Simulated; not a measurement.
# Cr2C (P-3m1): notebook

Runs on Cr2C. Level: PBEsol. Tasks: relaxation of cell and atoms.

All numbers are computed with an electronic-structure code; they aren't measurements. Logs are shortened: lines on timing, memory, paths and dates and some standing lists are left out, and cuts for length are marked.

## 1. The structure

Symmetry: P-3m1, No. 164, trigonal system. Conventional cell: a = 2.816 Å, b = 2.816 Å, c = 4.231 Å, α = 90.00°, β = 90.00°, γ = 120.00°. Cr (site symmetry 3m) has 3 C at 1.95 Å as nearest neighbours. C (site symmetry -3m) is surrounded by 6 Cr at 1.95 Å.

The cell comes from a database or a generator and needn't be the stable form of this composition.

## 2. Relaxation of cell and atoms, PBEsol, collinear spin, ferromagnetic start

File input.yaml:

```yaml
crystal:
  lattice:
    - [2.815536182, 0.0, 0.0]
    - [-1.407768091, 2.4383258589, 0.0]
    - [0.0, 0.0, 4.23091597]
  atoms:
    - { symbol: Cr, position: [0.3333333333, 0.6666666667, 0.7532927], spin: 3.0 }
    - { symbol: Cr, position: [0.6666666667, 0.3333333333, 0.2467073], spin: 3.0 }
    - { symbol: C, position: [0.0, 0.0, 0.5] }
hamiltonian:
  xc: pbesol
  pseudopotentials: { kind: paw }
magnetization:
  spin_polarized: true
kpoints:
  mp_grid: { grid: [11, 11, 6] }
scf:
  occupations: { method: fermi_dirac, width: 0.05 }
output:
  forces: true
  stress: true
  eigenvalues: true
  write_density: true
  write_potential: true
  elf: true
  volumetric_format: npy
relax:
  f_tol: 0.01
  max_steps: 40
  cell: { stress_tol: 0.05 }
```

Potentials or basis: built-in PAW.

Started as:

```sh
> dft run input.yaml --threads 2 --pin off --max-ram 5632MiB --backend cpu --events-out ev --progress --plain --runs-dir out
```

Output:

```text
Warning: RAYON_NUM_THREADS=2 ignored (pool sized by the plan → 2); use --threads N
Engine: dft, x86_64-unknown-linux-gnu
Pseudopotentials: kind: paw
Pseudopotential: Cr, paw, valence charge 14, recommended cutoff 420 eV (normal), Cr.paw
Pseudopotential: C, paw, valence charge 4, recommended cutoff 420 eV (normal), C.paw
Functional definition: PBEsol
  exchange = pbesol_x
  correlation = pbesol_c
Crystal: 3 atoms, lattice volume = 29.046 Å³
Basis set: ecut = 420 eV, 579 PW (Γ), exchange–correlation on 40×40×60 points (8 copies of the dense FFT grid, shifted against one another)
Bands: 23, of which v1, the nominal top of the filled ones, is band 16 counted from 1 (15 counted from 0)
Symmetry: 12 space group operations
Space group: P-3m1 (ITA 164), of the structure as read, at distance tolerance 3.1e-5 Å
Magnetic group: BNS 164.85 (UNI 1315), of the structure as read, at distance tolerance 3.1e-5 Å
k-points: 84 of 726
Non-local potential: Cr, projectors of the file, l = 0: 3, l = 1: 2, l = 2: 3, l = 3: 1
Non-local potential: C, projectors of the file, l = 0: 2, l = 1: 2, l = 2: 1
PAW form: soft (Blöchl's): semilocal exchange-correlation on the pseudo side does not see the compensation charge
PAW frozen core: Cr, regenerated for the run's functional, and the local potential with it (the file was generated under x = pbe(κ = 0.804, μ = 0.2195149727645171), c = pbe(β = 0.06672455060314922))
PAW frozen core: C, regenerated for the run's functional, and the local potential with it (the file was generated under x = pbe(κ = 0.804, μ = 0.2195149727645171), c = pbe(β = 0.06672455060314922))
PAW one-centre angular grid: Cr, 590 points (default); XC on 64 Gauss nodes
PAW one-centre angular grid: C, 110 points (default); XC on 64 Gauss nodes
Initial density: superposition of atomic densities (chi_scale 0.1, normalization cell, long waves kept (reshape's long-wave potential 0.02 eV rms))
Starting moments: Σ|m| = 6 μB on 2 of 3 sites
Initial wavefunctions: pseudopotential atomic-orbital guess
Functional: x = pbesol(κ = 0.804, μ = 0.12345679012345678), c = pbesol(β = 0.046)
SCF iter   1: F=—  HF=-6948.293011 eV  |F-HF|=—  |Δ(HF+E_count)|=         —  Δρ=1.83e-1 (↑1.83e-1 ↓8.79e-2)  dr2=1.71e1  dr2_m=1.90e0  M=3.259 μB ∫|m|=3.549 μB  β_m=0.30  ethr=3.10e-3  ⟨swp⟩=3.7  Hψ=13623  notcnv=0
Mixer restart at iter 1: flushing history
preconditioner: auto → none  [metal: Δε(μ)=0.006 eV  Ē_g=8.847 eV  σ=0.050 eV  W_gap=0.03  n_scr=8 (ndim 8)  ℏωp=27.6 eV  f_vac=0.000  D(μ)=4.02/eV (n_scr^D=54)  sad-step TF]
SCF iter   2: F=—  HF=-6944.925315 eV  |F-HF|=—  |Δ(HF+E_count)|=    3.37e0  Δρ=1.02e-1 (↑1.02e-1 ↓5.42e-2)  dr2=4.70e0  dr2_m=8.77e-1  M=3.112 μB ∫|m|=3.446 μB  β_m=0.46  ethr=3.10e-3  ⟨swp⟩=2.5  Hψ=8717  notcnv=0  defer=157
SCF iter   3: F=—  HF=-6944.178917 eV  |F-HF|=—  |Δ(HF+E_count)|=   7.46e-1  Δρ=4.13e-2 (↑3.94e-2 ↓4.13e-2)  dr2=1.43e-1  dr2_m=3.84e-1  M=2.401 μB ∫|m|=2.810 μB  β_m=0.73  ethr=3.10e-3  ⟨swp⟩=2.2  Hψ=7581  notcnv=0  defer=169
SCF iter   4: F=—  HF=-6946.268305 eV  |F-HF|=—  |Δ(HF+E_count)|=         —  Δρ=1.28e-1 (↑1.28e-1 ↓1.10e-1)  dr2=1.64e-1  dr2_m=3.76e0  M=0.127 μB ∫|m|=0.296 μB  β_m=1.00  ethr=4.48e-4  ⟨swp⟩=2.6  Hψ=7967  notcnv=0  defer=143
Mixer restart at iter 4: flushing history
SCF iter   5: F=—  HF=-6945.572044 eV  |F-HF|=—  |Δ(HF+E_count)|=   6.96e-1  Δρ=3.67e-2 (↑2.34e-2 ↓3.67e-2)  dr2=1.15e0  dr2_m=1.35e-2  M=0.065 μB ∫|m|=0.119 μB  β_m=0.73  ethr=1.56e-4  ⟨swp⟩=3.2  Hψ=9140  notcnv=0  defer=143
SCF iter   6: F=—  HF=-6945.827016 eV  |F-HF|=—  |Δ(HF+E_count)|=   2.55e-1  Δρ=4.53e-2 (↑4.53e-2 ↓3.60e-2)  dr2=2.01e0  dr2_m=6.68e-3  M=0.020 μB ∫|m|=0.043 μB  β_m=0.40  ethr=1.56e-4  ⟨swp⟩=3.3  Hψ=10961  notcnv=0  defer=34
SCF iter   7: F=—  HF=-6945.452158 eV  |F-HF|=—  |Δ(HF+E_count)|=   3.75e-1  Δρ=1.36e-2 (↑1.36e-2 ↓5.32e-3)  dr2=1.04e-1  dr2_m=5.57e-3  M=0.024 μB ∫|m|=0.048 μB  β_m=0.76  ethr=1.56e-4  ⟨swp⟩=3.0  Hψ=9986  notcnv=0  defer=54
SCF iter   8: F=—  HF=-6945.428759 eV  |F-HF|=—  |Δ(HF+E_count)|=   2.34e-2  Δρ=1.26e-3 (↑1.15e-3 ↓1.26e-3)  dr2=3.31e-3  dr2_m=8.42e-5  M=-0.004 μB ∫|m|=0.008 μB  β_m=0.60  ethr=1.56e-4  ⟨swp⟩=2.7  Hψ=7522  notcnv=0  defer=52
SCF iter   9: F=—  HF=-6945.428286 eV  |F-HF|=—  |Δ(HF+E_count)|=   4.73e-4  Δρ=6.74e-4 (↑6.74e-4 ↓3.76e-4)  dr2=2.53e-4  dr2_m=1.08e-5  M=-0.002 μB ∫|m|=0.003 μB  β_m=0.49  ethr=1.04e-5  ⟨swp⟩=2.1  Hψ=5825  notcnv=0  defer=42
SCF iter  10: F=—  HF=-6945.428178 eV  |F-HF|=—  |Δ(HF+E_count)|=   1.08e-4  Δρ=1.07e-4 (↑9.98e-5 ↓1.07e-4)  dr2=5.66e-6  dr2_m=3.34e-7  M=-0.000 μB ∫|m|=0.001 μB  β_m=0.67  ethr=7.92e-7  ⟨swp⟩=2.8  Hψ=6794  notcnv=0  defer=42
[... 82 lines left out ...]
SCF 6 converged in 6 iterations: F = -6945.436688 eV  dr2 = 8.87e-9
relax step   6: F+E_penalty+E_count = -6945.43668758 eV  Δ(F+E_penalty+E_count) = -9.566e-6 eV  max|allowed force component| = 2.382e-4 eV/Å  Δτ_max = 0.0000 Å  P = +0.001 GPa  Ω = 28.562 Å³  energy of the carried Pulay correction = +8.473e-6 eV  (6 SCF iters, dr2 threshold 1.69e-8 eV, accepted)
iter 1 solved again at ethr=6.01e-9 eV; its pass at ethr=3.10e-3 eV (dr2=1.92e-6 eV) is discarded
SCF iter   1: F=—  HF=-6945.436680 eV  |F-HF|=—  |Δ(HF+E_count)|=         —  Δρ=9.96e-7 (↑4.94e-7 ↓9.96e-7)  dr2=5.00e-10  dr2_m=3.12e-11  M=0.000 μB ∫|m|=0.000 μB  β_m=0.65  ethr=6.01e-9  ⟨swp⟩=3.3  Hψ=24365  notcnv=0
SCF iter   2: F=—  HF=-6945.436680 eV  |F-HF|=—  |Δ(HF+E_count)|=  1.12e-10  Δρ=3.70e-7 (↑3.70e-7 ↓3.36e-7)  dr2=9.58e-11  dr2_m=1.18e-11  M=0.000 μB ∫|m|=0.000 μB  β_m=0.50  ethr=1.56e-12  ⟨swp⟩=2.7  Hψ=6906  notcnv=0
SCF iter   3: F=—  HF=-6945.436680 eV  |F-HF|=—  |Δ(HF+E_count)|=  4.01e-10  Δρ=4.69e-7 (↑2.37e-7 ↓4.69e-7)  dr2=1.74e-10  dr2_m=5.51e-12  M=0.000 μB ∫|m|=0.000 μB  β_m=0.49  ethr=1.00e-12  ⟨swp⟩=2.0  Hψ=4728  notcnv=0
SCF iter   4: F=—  HF=-6945.436680 eV  |F-HF|=—  |Δ(HF+E_count)|=  6.52e-10  Δρ=8.03e-8 (↑6.52e-8 ↓8.03e-8)  dr2=3.45e-12  dr2_m=6.51e-14  M=-0.000 μB ∫|m|=0.000 μB  β_m=0.53  ethr=1.00e-12  ⟨swp⟩=2.0  Hψ=5240  notcnv=0
SCF iter   5: F=-6945.436680 eV  HF=-6945.436680 eV  |F-HF|=8.19e-12  |Δ(HF+E_count)|=  3.82e-11  Δρ=1.01e-7 (↑1.01e-7 ↓9.08e-8)  dr2=1.12e-11  dr2_m=2.01e-14  M=-0.000 μB ∫|m|=0.000 μB  ethr=1.00e-12  ⟨swp⟩=4.0  Hψ=13083  notcnv=0
the starting moments were not kept: the SCF closed with an absolute magnetisation of 1.4e-7 μB, where they sum to 6 μB in size (2 sites). That is at most 0.1 of that sum. Measured as dr2_m measures the in/out step, that magnetisation stands 8.4e-15 eV from none, at or under the dr2_threshold of 3.0e-11 eV: it is no larger than a step whose dr2_m would equal this threshold.
SCF 7 converged in 5 iterations: F = -6945.436680 eV  dr2 = 1.12e-11
relax step   7: F+E_penalty+E_count = -6945.43668017 eV  Δ(F+E_penalty+E_count) = +7.408e-6 eV  max|allowed force component| = 3.098e-4 eV/Å  Δτ_max = 0.0000 Å  P = +0.000 GPa  Ω = 28.562 Å³  stress off target by 3.57e-3 GPa  SCF on the basis re-selected at this cell (its energy is not comparable with the rows above)  (5 SCF iters)
basis re-selected at this cell: Δ(F+E_penalty+E_count) = +7.408e-6 eV, ΔP = -0.000 GPa vs the last step (what re-selecting the basis moved, of the pressure what is left beyond the Pulay correction that the steps carried, after the strain that the cell walked since its last selection, with what the two solves' SCF thresholds leave and, on support functions, any second-order correction that the steps lacked; it is no measure of the basis error at this ecutwfc). This SCF's stress stands 3.57e-3 GPa from its target on what of the cell is left free (relax.cell.stress_tol is 5.00e-2 GPa) and its largest allowed force component is 3.10e-4 eV/Å (relax.f_tol is 1.00e-2 eV/Å): within both
SCF converged after 5 iterations
Magnetization: -0.0000 μB (16.0000 up, 16.0000 down)
Absolute magnetization: 0.0000 μB (∫|ρ↑−ρ↓|, with the PAW one-centre terms)
Spin contamination: 0.0000 ħ² per cell (⟨S²⟩ above its minimum at these occupations)
Per-site moments (μB) at R_I (Å): [(-4.649861392668405e-8, 0.798293567304482), (-4.649861407806432e-8, 0.798293567304482), (1.7106056002595434e-8, 0.798293567304482)]
Free energy (F): -6945.436680 eV
Harris-Foulkes:  -6945.436680 eV  (|F-HF|=8.19e-12)
Internal energy: -6945.420605 eV  (E = F + TS)
E sigma→0 (E₀):  -6945.428643 eV
Entropy (-TS):   -0.016075 eV (-5.358 meV/atom)
Fermi energy:    18.378003 eV
--- Per-component energies (eV) ---
  E_band       = -288.503126
  E_kinetic    = 779.482155
  E_local      = -2572.408833  (includes V_loc(G=0)·N_el)
  E_nonlocal   = 186.461821
  E_hartree    = 1109.573424
  E_xc         = -327.949962
  E_vxc        = -418.524567  (∫ρ·V_xc dr)
  E_paw        = -2428.508152  (= ΣΔE_a)
  E_vpaw       = -482.661069  (= ΣTr[D̂ρ^β])
  E_aug_tail   = 0.000660  (compensation charges beyond the density's cutoff)
  E_ewald      = -3692.412818
  E_core_change = 0.341100  (= ΣΔE_core)
  E_smearing   = -0.016075  (= −TS)
  E_closure    = 0.000000  (closes the sum)
  Σ components = -6945.436680   (vs F -6945.436680, Δ=0.00e0)
--- Forces (eV/Å), atoms counted from 1 ---
  atom   1  Cr     0.00000000    -0.00000000    -0.00030978
  atom   2  Cr     0.00000000     0.00000000     0.00030978
  atom   3  C      0.00000000    -0.00000000     0.00000000
  max |Σ_I F_I| component: 3.70e-17 eV/Å
--- Stress (GPa, compression-positive) ---
       -0.001558       0.000000      -0.000000
        0.000000      -0.001558      -0.000000
       -0.000000      -0.000000       0.003569
  P = ⅓ Tr σ = 0.0002 GPa (0.002 kbar)
--- Band table (eV; the first three rows and the last of 168) ---
  k-point 0 ↑: bands = ["-53.4482", "-53.3261", "-25.1933", "-24.7702", "-24.7702", "-24.6758", "-24.6758", "-24.5704", "4.6005", "11.5625", "14.3479", "14.3479", "15.9234", "17.4791", "17.4791", "17.5192", "17.5852", "17.5852", "18.7813", "18.7813", "20.9218", "24.6089", "24.6089"]
  k-point 1 ↑: bands = ["-53.4401", "-53.3343", "-25.1531", "-24.7639", "-24.7639", "-24.6821", "-24.6821", "-24.6133", "4.7052", "11.3282", "14.2718", "14.2718", "15.9630", "17.3029", "17.3029", "17.3712", "17.7938", "17.7938", "18.9757", "18.9757", "21.4150", "24.3952", "24.3952"]
  k-point 2 ↑: bands = ["-53.4179", "-53.3568", "-25.0425", "-24.7470", "-24.7470", "-24.7294", "-24.6991", "-24.6991", "4.9328", "10.8476", "14.1391", "14.1391", "16.1548", "16.9946", "16.9946", "17.0432", "18.3502", "18.3502", "19.1807", "19.1807", "22.3659", "23.9578", "23.9578"]
  k-point 83 ↓: bands = ["-53.3380", "-53.3379", "-25.0917", "-25.0902", "-24.9519", "-24.9346", "-24.6796", "-24.6789", "7.0973", "12.0094", "12.5715", "13.5064", "16.3901", "16.4299", "16.6426", "17.9580", "18.8047", "19.0319", "20.3991", "20.6959", "22.1156", "22.3736", "24.9630"]
--- Relaxed structure (5 steps of the walk, 5 accepted, 2 SCFs on fresh bases) ---
  F+E_penalty+E_count = -6945.43668017 eV   max|allowed force component| = 3.098e-4 eV/Å   (the final SCF, on the basis selected at the relaxed cell)
  cell:  # Å, volume = 28.5622 Å³
    - [2.797058427180029, 1.2054058093438907e-33, -3.676390822673146e-18]
    - [-1.3985292135900145, 2.4223236538072515, 1.8381954113365716e-18]
    - [-5.524525219390478e-18, 1.413831785223723e-33, 4.215588699543345]
  atoms:
    - { symbol: Cr, position: [0.3333333333333333, 0.6666666666666666, 0.7529843093462129] }
    - { symbol: Cr, position: [0.6666666666666666, 0.3333333333333333, 0.24701569065378737] }
    - { symbol: C, position: [1.925929944387236e-34, 8.776194340988057e-36, 0.5000000000000001] }
```

Wall time 15 s (2 threads of Intel Xeon 6975P-C (Granite Rapids), shared host); peak memory 0.46 GiB.

What came out:

```yaml
Free_energy: -6945.4367 eV
Relaxed_volume: 9.52 Å³/atom
Relaxed_cell: a = 2.797 Å, b = 2.797 Å, c = 4.216 Å, α = 90.00°, β = 90.00°, γ = 120.00°
Space_group_after_relaxing_to_0.05_Å: P-3m1 (No. 164)
Energy_gained_by_relaxing: 2.8 meV/atom
Ionic_steps: 7
Pressure_after_relaxing: 0.0 GPa
Band_gap_on_the_k_mesh: none (metal or under the smearing width)
Net_moment: 0.00 μB per cell
Absolute_moment: 0.00 μB per cell
```

Step by step:
| step | energy change (eV) | largest force (eV/Å) | volume (Å³) |
| --- | --- | --- | --- |
| 1 | 0.0000 | 0.2141 | 29.05 |
| 2 | -0.0079 | 0.1395 | 28.70 |
| 3 | -0.0092 | 0.0222 | 28.56 |
| 4 | -0.0093 | 0.0012 | 28.57 |
| 5 | -0.0085 | 0.0011 | 28.57 |
| 6 | -0.0085 | 0.0002 | 28.56 |
| 7 | -0.0085 | 0.0003 | 28.56 |

Final structure:
```
CELL_PARAMETERS angstrom
2.79706 0.00000 0.00000
-1.39853 2.42232 0.00000
0.00000 0.00000 4.21559
ATOMIC_POSITIONS crystal
Cr 0.33333 0.66667 0.75298
Cr 0.66667 0.33333 0.24702
C 0.00000 0.00000 0.50000
```

Caveat: the starting moments collapsed, and a magnetic state may lie lower; the plane-wave basis is chosen anew once the cell has moved, so the energies of steps on either side of that aren't comparable; the PAW data sets come from PBE, with cores solved anew for the run's functional, which leaves a small shift of forces and pressure; the starting moments weren't kept.

(Continued in part 2 of 2.)
